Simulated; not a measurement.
**Pd under changes of volume**

One of the cells (14.750 Å³/atom); the others are scaled copies at fixed shape and fractional positions:

```
CELL_PARAMETERS angstrom
0.00000 1.94650 1.94650
1.94650 0.00000 1.94650
1.94650 1.94650 0.00000
ATOMIC_POSITIONS crystal
Pd 0.00000 0.00000 0.00000
```

- Program: an electronic-structure code
- Functional: r2SCAN
- Potentials or basis: all-electron LAPW, scalar-relativistic
- Cutoff: 266 eV (chosen from the basis error)
- Basis error allowed: 0.001 eV/atom
- k mesh: 12 × 12 × 12
- Occupations: fermi-dirac, width 0.05 eV
- Spin: no spin polarisation

| volume (Å³/atom) | energy over the lowest point (meV/atom) | pressure (GPa) |
| --- | --- | --- |
| 13.865 | 48.29 | 16.5 |
| 14.160 | ? | ? |
| 14.455 | 7.50 | 6.3 |
| 14.750 | 0.08 | 2.1 |
| 15.045 | 0.00 | -1.6 |
| 15.340 | 6.30 | -4.9 |
| 15.635 | 18.22 | -7.7 |

What does the run at 14.160 Å³/atom give?

Energy over the lowest point 23.18 meV/atom; pressure 11.1 GPa.

Worked out: A Birch-Murnaghan fit of order 3 (a polynomial in V^(-2/3)) to the other rows has its minimum at 14.90 Å³/atom with B0 = V·E''(V) = 187 GPa and B' = 5.5. It gives 23.17 meV/atom at 14.160 Å³/atom, against the run's 23.18, and -dE/dV = 11.0 GPa, against 11.1.

Energies are extrapolated to zero smearing.

Timing: 7 timed runs behind this (r2SCAN single point) took 5.9 to 6.3 s of wall time each (median 6 s), on one thread of Intel Xeon Platinum 8488C (Sapphire Rapids). Launch command: `dft run input.yaml --threads 1 --pin off --max-ram 3072MiB --backend cpu --events-out ev --progress --plain --runs-dir out`. The hosts were shared, so the times are rough. The program was a development build.
